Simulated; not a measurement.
CdAs: competing structures

These are results of DFT PBE, scalar-relativistic, plane waves, PAW, not measurements. Settings: cutoff 420 eV, Γ-centred meshes no coarser than 0.19 Å⁻¹ for metals and 0.3 Å⁻¹ for insulators (2π included), Gaussian smearing.

All energies are static (0 K, no zero-point motion). Only the structures computed here compete, so a lower one can exist. The k mesh leaves about 4 meV/atom of noise in metals. No run is spin-polarised.

```
#                           started from      space group  atoms  V (Å³/atom)  ΔE (meV/atom)  gap on mesh (eV)
1                          database cell    Pbca (No. 61)     16         24.7              0              0.17
2  sites of a reported HCl cell, changed   I4mm (No. 107)      2         25.1            187              0.00
3  sites of a reported FeO cell, changed  Fm-3m (No. 225)      2         22.6            201              0.00
4                          a random cell    Cmmm (No. 65)      4         23.7            203              0.00
5               AuCd (B19) type, changed    Pmma (No. 51)      4         22.7            205              0.00
```

The lowest structure: Space group Pbca (No. 61), orthorhombic, a = 6.103 Å, b = 7.938 Å, c = 8.172 Å. Cd is coordinated by 3 As at 2.68–2.78 Å, 1 As at 2.99 Å and 1 Cd at 3.12 Å; around As lie 1 As at 2.48 Å, 3 Cd at 2.68–2.78 Å and 1 Cd at 2.99 Å. Its energy against the elements is -0.081 eV/atom. Formation energies are uncorrected and refer to the lowest elemental structures computed at the same level.

```
Cd As
1.0
     6.10348    0.00000    0.00000
     0.00000    7.93798    0.00000
     0.00000    0.00000    8.17205
Cd As
8 8
Direct
  0.04733 0.63065 0.86178
  0.54733 0.86935 0.13822
  0.95267 0.13065 0.63822
  0.45267 0.36935 0.36178
  0.95267 0.36935 0.13822
  0.45267 0.13065 0.86178
  0.04733 0.86935 0.36178
  0.54733 0.63065 0.63822
  0.63246 0.06489 0.40416
  0.13246 0.43511 0.59584
  0.36754 0.56489 0.09584
  0.86754 0.93511 0.90416
  0.36754 0.93511 0.59584
  0.86754 0.56489 0.40416
  0.63246 0.43511 0.90416
  0.13246 0.06489 0.09584
```

The second: Space group I4mm (No. 107), tetragonal, a = 3.587 Å, c = 7.820 Å. Around Cd lie 1 As at 2.66 Å and 4 As at 2.83 Å; As is coordinated by 1 Cd at 2.66 Å and 4 Cd at 2.83 Å.

(1) Which structure would take over first under pressure, if all were incompressible?

Results:

(1) Number 3, Fm-3m (No. 225), has the least ΔE/ΔV: 201 meV/atom over 24.75 − 22.65 Å³/atom, about 15 GPa. This crude estimate ignores compression.

Time and hardware: 10 of the runs behind this (inputs of 2 to 16 atoms) took 3.1 s to 67 min of wall time each (median 3.6 min), on 1 to 2 threads of various Arm Neoverse and Intel Xeon processors (where recorded). Launch command of the longest: `dft run input.yaml --threads 1 --pin off --max-ram 2560MiB --backend cpu --events-out ev --progress --plain --runs-dir out`. Some hosts were shared with other jobs. The program was a development build.
